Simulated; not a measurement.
BaSn2:

```xyz
3
Lattice="4.6520 0.0000 0.0000 -2.3260 4.0288 0.0000 0.0000 0.0000 5.5460" Properties=species:S:1:pos:R:3 pbc="T T T"
Ba    0.0000    0.0000    2.7730
Sn    0.0000    2.6858    0.5716
Sn    2.3260    1.3429    4.9744
```

```yaml
Program: an electronic-structure code
Task: single point
Functional: PBE
Potentials_or_basis: built-in PAW
Cutoff: "420 eV (not typed: the program's choice for these potentials)"
k_mesh: 7 × 7 × 5
Occupations: fermi-dirac, width 0.05 eV
Spin: no spin polarisation
```

On this cell: pressure 2.0 GPa; largest force 0.116 eV/Å; band gap on the k mesh 0.24 eV, indirect (least direct gap 0.58 eV).

The same run follows on a disturbed copy (atoms moved at random, drawn with an rms of 0.05 Å):

```xyz
3
Lattice="4.6520 0.0000 0.0000 -2.3260 4.0288 0.0000 0.0000 0.0000 5.5460" Properties=species:S:1:pos:R:3 pbc="T T T"
Ba    0.0018    0.0256    2.7871
Sn    0.0159    2.7273    0.5552
Sn    2.3093    1.3679    4.9775
```

Problem. What does the disturbed cell give?

Solution. The energy moves by +2.6 meV/atom; pressure 2.1 GPa; largest force 0.305 eV/Å; band gap on the k mesh 0.18 eV, indirect (least direct gap 0.50 eV).

Forces on the atoms (eV/Å):
```
Ba  -0.007  0.017 -0.053
Sn  -0.183 -0.102  0.222
Sn   0.190  0.084 -0.169
```

Stress tensor (GPa, compression positive):
```
 2.37 -0.11 -0.12
-0.11  2.49 -0.06
-0.12 -0.06  1.44
```

Caveats: odd divisions of the mesh miss points on the zone boundary, where band edges often lie, so the gap on the mesh can be too wide; spin-orbit coupling is left out, which moves the levels of the heavy elements.

A k mesh can miss the band edges.

Cost: of two timed runs behind this (PBE single point; inputs of 3 atoms), the shorter took 5.9 s of wall time and the longer 25 s, on 2 threads of Arm Neoverse N1. Launch command: `dft run input.yaml --threads 2 --pin off --max-ram 5120MiB --backend cpu --events-out ev --progress --plain --runs-dir out`. The hosts were shared with other jobs. The program was a development build.
